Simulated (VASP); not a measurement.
# InAs (P6_3mc) in VASP: further runs

The runs below take InAs through relaxation of cell and atoms, with LDA.

Program: VASP 6.6.1. These are calculated values, not measurements. Logs are shortened: lines on timing, memory, paths and dates and some standing lists are left out, and cuts for length are marked.

**1. Starting point**

Symmetry: P6_3mc, No. 186, hexagonal system. Conventional cell: a = 4.311 Å, b = 4.311 Å, c = 7.089 Å, α = 90.00°, β = 90.00°, γ = 120.00°. Around In (site symmetry 3m) lie 4 As at 2.64 to 2.65 Å. As (site symmetry 3m) is surrounded by 4 In at 2.64 to 2.65 Å.

Measurements of this composition are mostly on another form, of space group No. 216.

**2. Relaxation of cell and atoms, LDA**

Contents of INCAR:

```
SYSTEM = InAs
  ALGO = Normal
  EDIFF = 1E-7
  EDIFFG = -0.002
  ENCUT = 520
  IBRION = 2
  ISIF = 3
  ISMEAR = 0
  LASPH = .True.
  LCHARG = .False.
  LREAL = .False.
  LWAVE = .False.
  NELM = 60
  NSW = 80
  PREC = Accurate
  SIGMA = 0.02
```

Contents of KPOINTS:

```
k-points
0
Gamma
  9 9 6
  0 0 0
```

Contents of POSCAR:

```
InAs
1.0
    4.3113997000      0.0000000000      0.0000000000
   -2.1556998500      3.7337816700      0.0000000000
    0.0000000000      0.0000000000      7.0887855800
In As
2 2
Direct
    0.6666666700      0.3333333300      0.5005881400
    0.3333333300      0.6666666700      0.0005881400
    0.6666666700      0.3333333300      0.8749118600
    0.3333333300      0.6666666700      0.3749118600
```

Potentials or basis: VASP PAW LDA potentials, release 64 (In_d, As).

On the command line:

```console
$ cat potpaw_LDA.64/In_d/POTCAR potpaw_LDA.64/As/POTCAR > POTCAR
$ mpirun -np 1 vasp_std > vasp.out
```

OUTCAR:

```text
SYSTEM = InAs
   EDIFF = 1E-7
   EDIFFG = -0.002
   ENCUT = 520
   IBRION = 2
   ISIF = 3
   ISMEAR = 0
   LASPH = .True.
   LREAL = .False.
   NELM = 60
   NSW = 80
   PREC = Accurate

 ion  position               nearest neighbor table
   1  0.667  0.333  0.501-   4 2.64   4 2.64   4 2.64   3 2.65
   2  0.333  0.667  0.001-   3 2.64   3 2.64   3 2.64   4 2.65
   3  0.667  0.333  0.875-   2 2.64   2 2.64   2 2.64   1 2.65
   4  0.333  0.667  0.375-   1 2.64   1 2.64   1 2.64   2 2.65

  LATTYP: Found a hexagonal cell.
 ALAT       =     4.3113997000
 C/A-ratio  =     1.6441958698

  Lattice vectors:

 A1 = (   4.3113997000,   0.0000000000,   0.0000000000)
 A2 = (  -2.1556998500,   3.7337816700,   0.0000000000)
 A3 = (   0.0000000000,   0.0000000000,   7.0887855800)

Analysis of symmetry for initial positions (statically):
=====================================================================
 Subroutine PRICEL returns:
 Original cell was already a primitive cell.

 Routine SETGRP: Setting up the symmetry group for a
 hexagonal supercell.

 Subroutine GETGRP returns: Found 12 space group operations
 (whereof  6 operations were pure point group operations)
 out of a pool of 24 trial point group operations.

The static configuration has the point symmetry C_3v.
 The point group associated with its full space group is C_6v.

Analysis of symmetry for dynamics (positions and initial velocities):
=====================================================================
 Subroutine PRICEL returns:
 Original cell was already a primitive cell.

 Routine SETGRP: Setting up the symmetry group for a
 hexagonal supercell.

 Subroutine GETGRP returns: Found 12 space group operations
 (whereof  6 operations were pure point group operations)
 out of a pool of 24 trial point group operations.

The dynamic configuration has the point symmetry C_3v.
 The point group associated with its full space group is C_6v.

 Subroutine INISYM returns: Found 12 space group operations
 (whereof  6 operations are pure point group operations),
 and found     1 'primitive' translations

----------------------------------------------------------------------------------------

                                     Primitive cell

  volume of cell :     114.1140

  direct lattice vectors                    reciprocal lattice vectors
     4.311399700  0.000000000  0.000000000     0.231943236  0.133912490  0.000000000
    -2.155699850  3.733781670  0.000000000     0.000000000  0.267824980  0.000000000
     0.000000000  0.000000000  7.088785580     0.000000000  0.000000000  0.141067887

  length of vectors
     4.311399700  4.311399703  7.088785580     0.267824980  0.267824980  0.141067887

  position of ions in fractional coordinates (direct lattice)
     0.666666670  0.333333330  0.500588140
     0.333333330  0.666666670  0.000588140
     0.666666670  0.333333330  0.874911860
     0.333333330  0.666666670  0.374911860

  ion indices of the primitive-cell ions
   primitive index   ion index
                 1           1
                 2           2
                 3           3
                 4           4

----------------------------------------------------------------------------------------

 KPOINTS: k-points

Automatic generation of k-mesh.
 Grid dimensions read from file:
 generate k-points for:    9    9    6

 Generating k-lattice:

  Cartesian coordinates                     Fractional coordinates (reciprocal lattice)
     0.025771471  0.014879166  0.000000000     0.111111111  0.000000000  0.000000000
     0.000000000  0.029758331  0.000000000     0.000000000  0.111111111  0.000000000
     0.000000000  0.000000000  0.023511314     0.000000000  0.000000000  0.166666667

  Length of vectors
     0.029758331  0.029758331  0.023511314

  Shift w.r.t. Gamma in fractional coordinates (k-lattice)
     0.000000000  0.000000000  0.000000000

 Subroutine IBZKPT returns following result:
 ===========================================

 Found     48 irreducible k-points:

 Following reciprocal coordinates:
            Coordinates               Weight
  0.000000  0.000000  0.000000      1.000000
  0.111111 -0.000000  0.000000      6.000000
  0.222222 -0.000000  0.000000      6.000000
  0.333333 -0.000000  0.000000      6.000000
  0.444444 -0.000000  0.000000      6.000000
  0.111111  0.111111  0.000000      6.000000
[... 16 lines left out ...]
  0.333333  0.222222  0.166667     24.000000
  0.333333  0.333333  0.166667      4.000000
 [... further k-points ...]
   k-points           NKPTS =     48   k-points in BZ     NKDIM =     48   number of bands    NBANDS=     22
   number of dos      NEDOS =    301   number of ions     NIONS =      4
   total plane-waves  NPLWV =  55296
   dimension x,y,z NGX =    32 NGY =   32 NGZ =   54
   dimension x,y,z NGXF=    64 NGYF=   64 NGZF=  108
   ions per type =               2   2
   NGX,Y,Z   is equivalent  to a cutoff of  12.34, 12.34, 12.66 a.u.
   NGXF,Y,Z  is equivalent  to a cutoff of  24.68, 24.68, 25.33 a.u.
 SYSTEM =  InAs
   PREC   = accura    normal or accurate (medium, high low for compatibility)
   ISTART =      0    job   : 0-new  1-cont  2-samecut
   ICHARG =      2    charge: 1-file 2-atom 10-const
   ISPIN  =      1    spin polarized calculation?
   LNONCOLLINEAR =      F non collinear calculations
   LSORBIT =      F    spin-orbit coupling
   LASPH  =      T    aspherical Exc in radial PAW
   ENCUT  =  520.0 eV  38.22 Ry    6.18 a.u.   8.02  8.02 13.18*2*pi/ulx,y,z
   NELM   =     60;   NELMIN=  2; NELMDL= -5     # of ELM steps
   EDIFF  = 0.1E-06   stopping-criterion for ELM
   LREAL  =      F    real-space projection
   EDIFFG = -.2E-02   stopping-criterion for IOM
   NSW    =     80    number of steps for IOM
   IBRION =      2    ionic relax: 0-MD 1-quasi-New 2-CG
   NFREE  =      1    steps in history (QN), initial steepest desc. (CG)
   ISIF   =      3    stress and relaxation
   ISYM   =      2    0-nonsym 1-usesym 2-fastsym
   POTIM  = 0.5000    time-step for ionic-motion
   TEBEG  =    0.0;   TEEND  =   0.0 temperature during run
   PSTRESS=    0.0 pullay stress
   NELECT =      36.0000    total number of electrons
   NUPDOWN=      -1.0000    fix difference up-down
   EMIN   =  10.00;   EMAX   =-10.00  energy-range for DOS
   EFERMI =   0.00;   METHOD = LEGACY
   ISMEAR =     0;   SIGMA  =   0.02  broadening in eV -4-tet -1-fermi 0-gaus
   EFERMI_NEDOS =   21; number of points for ismear=-14 and -15
   IALGO  =     38    algorithm
   IMIX   =      4    mixing-type and parameters
     AMIX     =   0.40;   BMIX     =  1.00
     AMIX_MAG =   1.60;   BMIX_MAG =  1.00
  volume/ion in A,a.u.               =      28.53       192.52
  Fermi-wavevector in a.u.,A,eV,Ry     =   1.114455  2.106015 16.898580  1.242011
  Thomas-Fermi vector in A             =   2.251050
   LORBIT       =      0    0 simple, 1 ext, 2 COOP (PROOUT), +10 PAW based schemes
   GGA     = CA    functional components
   LHFCALC =     F    Hartree Fock is set to
   AEXX    =    0.0000 exact exchange contribution
   IVDW    =     0    specifies the selected vdW correction
   LEPSILON=     F    determine dielectric tensor
   LRPA    =     F    only Hartree local field effects (RPA)
 conjugate gradient relaxation of ions
 non-spin polarized calculation
 Gauss-broadening in eV      SIGMA  =   0.02
  energy-cutoff  :      520.00
  volume of cell :      114.11
 maximum number of plane-waves:      3114
   NGX = 17   NGY = 17   NGZ = 27

--------------------------------------- Ionic step        1  -------------------------------------------

 number of electron      36.0000008 magnetization

 Free energy of the ion-electron system (eV)
  ---------------------------------------------------
  ext. energy  EPLUGINS =         0.00000000
  ---------------------------------------------------
  free energy    TOTEN  =       -17.99345214 eV

  energy without entropy =      -17.99340571  energy(sigma->0) =      -17.99342892

 E-fermi :   4.0706     XC(G=0):  -9.2725

 val. band max:        4.0706018398   @ k =   0.0000   0.0000   0.0000
 cond. band min:       4.0706023954   @ k =   0.0000   0.0000   0.0000
 fundamental gap:      0.0000005556
 Fermi energy:         4.0706021179

 k-point     1 :       0.0000    0.0000    0.0000
  band No.  band energies     occupation
      1     -10.3900      2.00000
      2     -10.2774      2.00000
      3     -10.2730      2.00000
      4     -10.2730      2.00000
      5     -10.2551      2.00000
      6     -10.2551      2.00000
[... 574 lines left out ...]
      6     -10.2194      2.00000
[... 14 lines left out ...]
     21       7.4553      0.00000
     22       9.4811      0.00000

 [... further k-points ...]

------------------------ aborting loop because EDIFF is reached ----------------------------------------

  FORCE on cell =-STRESS in cart. coord.  units (eV):
  Direction    XX          YY          ZZ          XY          YZ          ZX
  --------------------------------------------------------------------------------------
  -------------------------------------------------------------------------------------
  Total       -1.5534224     -1.5534224     -1.5704126      0.0000000      0.0000000      0.0000000
  in kB      -21.8102725    -21.8102725    -22.0488176      0.0000000      0.0000000      0.0000000
  external PRESSURE =     -21.8897876 kB  Pullay stress =       0.0000000 kB
[... 289 lines left out ...]
  energy  without entropy=      -18.0251908240  energy(sigma->0) =      -18.02521404

--------------------------------------- Ionic step        9  -------------------------------------------

 number of electron      36.0000003 magnetization

 Free energy of the ion-electron system (eV)
  ---------------------------------------------------
  ext. energy  EPLUGINS =         0.00000000
  ---------------------------------------------------
  free energy    TOTEN  =       -18.02523785 eV

  energy without entropy =      -18.02519142  energy(sigma->0) =      -18.02521463

 E-fermi :   4.4763     XC(G=0):  -9.4424

 val. band max:        4.4762839412   @ k =   0.0000   0.0000   0.0000
 cond. band min:       4.4762844864   @ k =   0.0000   0.0000   0.0000
 fundamental gap:      0.0000005452
 Fermi energy:         4.4762842138

 k-point     1 :       0.0000    0.0000    0.0000
  band No.  band energies     occupation
      1     -10.0874      2.00000
      2      -9.9545      2.00000
      3      -9.9494      2.00000
      4      -9.9494      2.00000
      5      -9.9286      2.00000
      6      -9.9286      2.00000
[... 574 lines left out ...]
      6      -9.8872      2.00000
[... 14 lines left out ...]
     21       8.0025      0.00000
     22      10.0110      0.00000

 [... further k-points ...]

------------------------ aborting loop because EDIFF is reached ----------------------------------------

  FORCE on cell =-STRESS in cart. coord.  units (eV):
  Direction    XX          YY          ZZ          XY          YZ          ZX
  --------------------------------------------------------------------------------------
  -------------------------------------------------------------------------------------
  Total       -0.0076847     -0.0076847      0.0028325      0.0000000      0.0000000      0.0000000
  in kB       -0.1122875     -0.1122875      0.0413883      0.0000000      0.0000000      0.0000000
  external PRESSURE =      -0.0610623 kB  Pullay stress =       0.0000000 kB
[... 19 lines left out ...]
  FREE ENERGIE OF THE ION-ELECTRON SYSTEM (eV)
  ---------------------------------------------------
  free  energy   TOTEN  =       -18.0252378522 eV

  energy  without entropy=      -18.0251914168  energy(sigma->0) =      -18.02521463

 reached required accuracy - stopping structural energy minimisation
```

Run time: 4.7 min. Hardware: 1 thread of Intel Xeon Platinum 8559C (Emerald Rapids), shared host; peak memory 0.27 GiB.

What came out:

```yaml
Free_energy: -18.0252 eV
Relaxed_volume: 27.41 Å³/atom
Relaxed_cell: a = 4.255 Å, b = 4.255 Å, c = 6.994 Å, α = 90.00°, β = 90.00°, γ = 120.00°
Space_group_after_relaxing_to_0.05_Å: P6_3mc (No. 186)
Energy_gained_by_relaxing: 7.9 meV/atom
Ionic_steps: 9
Pressure_after_relaxing: 0.0 GPa
Band_gap_on_the_k_mesh: none (metal or under the smearing width)
```

The path:
```
step  energy change (eV)  largest force (eV/Å)  pressure (GPa)  volume (Å³)
   1              0.0000                0.0065           -2.19       114.11
   2             -0.0258                0.0122            1.07       107.80
   3             -0.0318                0.0062            0.00       109.64
   4             -0.0318                0.0059           -0.05       109.73
   5             -0.0318                0.0007           -0.05       109.72
   6             -0.0318                0.0003           -0.05       109.72
   7             -0.0318                0.0005           -0.03       109.70
   8             -0.0318                0.0009           -0.01       109.66
   9             -0.0318                0.0011           -0.01       109.65
```

Final structure:
```yaml
crystal:
  lattice:
    - [4.25470, 0.00000, 0.00000]
    - [-2.12735, 3.68468, 0.00000]
    - [0.00000, 0.00000, 6.99421]
  atoms:
    - { symbol: In, position: [0.66667, 0.33333, 0.50060] }
    - { symbol: In, position: [0.33333, 0.66667, 0.00060] }
    - { symbol: As, position: [0.66667, 0.33333, 0.87490] }
    - { symbol: As, position: [0.33333, 0.66667, 0.37490] }
```

Levels at points of the mesh, in eV from the Fermi level:
```tsv
k point	band 14	band 15	band 16	band 17	band 18	band 19	band 20	band 21	band 22
(0.00, 0.00, 0.00)	-1.08	-1.08	-0.34	-0.11	0.00	0.00	0.59	3.66	3.66
(0.00, 0.00, 0.50)	-3.87	-0.60	-0.60	-0.60	-0.60	1.16	1.16	4.33	4.33
```

Caveat: this crystal is a semiconductor, whose small gap the functional closes, so the metal is an error of the method.

(Continued in part 2 of 2.)
